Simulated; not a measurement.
Crystal: MoPt.

```
Pt Mo
1.0
     2.82147    0.00000    0.00000
    -1.41074    2.44347    0.00000
     0.00000    0.00000    4.52709
Pt Mo
1 1
Direct
  0.33333 0.66667 0.50000
  0.66667 0.33333 0.00000
```

The cell comes from a database or a generator and needn't be the stable form of this composition.

Base run:

* Program: an electronic-structure code
* Functional: r2SCAN
* Potentials or basis: all-electron LAPW, scalar-relativistic
* Cutoff: 260 eV
* Density cutoff: 1038 eV
* Basis error allowed: 0.001 eV/atom
* k mesh: 11 × 11 × 6
* Occupations: fermi-dirac, width 0.05 eV
* Spin: no spin polarisation

Its results: pressure -6.5 GPa.

Problem. The run is repeated on the same cell with these changes: functional from r2SCAN to LDA. What comes out?

Solution. Pressure -15.7 GPa.

Not every run made on this cell is shown here.

Wall times with 2 atoms in the input: LDA band structure, 64 s; r2SCAN band structure, 75 s. They ran on one thread of Arm Neoverse V1. The times give a sense of scale, and aren't a controlled comparison. The hosts were shared with other jobs. The program was a development build.
